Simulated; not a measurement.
Set up this calculation, as the native input.

| Property | Result |
| --- | --- |
| Task | relaxation of cell and atoms |
| Functional | LDA |
| Potentials or basis | built-in PAW |
| Cutoff | 420 eV (not typed: the program's choice for these potentials) |
| k mesh | 12 × 12 × 12 |
| Occupations | gaussian, width 0.05 eV |
| Spin | spin-orbit coupling, no magnetisation |

Crystal: HfB.

```
Hf B
1.0
     0.00000    2.31000    2.31000
     2.31000    0.00000    2.31000
     2.31000    2.31000    0.00000
Hf B
1 1
Cartesian
  2.3179 2.3045 2.3035
  -0.0073 0.0290 -0.0071
```

The cell isn't the ideal one: atoms moved at random, drawn with an rms of 0.02 Å.

These files were run (other wordings do the same):

input.yaml

```yaml
crystal:
  lattice:
    - [0.0, 2.31, 2.31]
    - [2.31, 0.0, 2.31]
    - [2.31, 2.31, 0.0]
  atoms:
    - { symbol: Hf, position: [0.49568, 0.501487, 0.501926] }
    - { symbol: B, position: [0.006338, -0.009411, 0.006235] }
hamiltonian:
  xc: lda
  pseudopotentials: { kind: paw_fr }
kpoints:
  mp_grid: { grid: [12, 12, 12] }
scf:
  occupations: { method: gaussian, width: 0.05 }
  initial_density: { chi_scale: 0.3 }
output:
  forces: true
  stress: true
relax:
  f_tol: 0.01
  max_steps: 40
  cell: { stress_tol: 0.05 }
magnetization:
  noncollinear: true
  spin_orbit: true
```

Potentials or basis: built-in PAW.

The run is started by

```console
$ dft run input.yaml --threads 1 --pin off --max-ram 2560MiB --backend cpu --events-out ev --progress --plain --runs-dir out
```

It gave:

```json
{"Relaxed volume": "13.33 Å³/atom", "Relaxed cell": "a = 3.354 Å, b = 3.354 Å, c = 3.354 Å, α = 60.00°, β = 60.00°, γ = 60.00°", "Space group after relaxing (to 0.05 Å)": "Fm-3m (No. 225)", "Energy gained by relaxing": "55.1 meV/atom", "Ionic steps": "7", "Pressure after relaxing": "0.0 GPa"}
```

Caveat: the plane-wave basis is chosen anew once the cell has moved, so the energies of steps on either side of that aren't comparable; the PAW data sets come from PBE, with cores solved anew for the run's functional, which leaves a small shift of forces and pressure.

It took 6.6 min on 1 thread of AMD EPYC 9R45 96-Core Processor (Zen 5), on a shared host, peak memory 1.8 GiB.
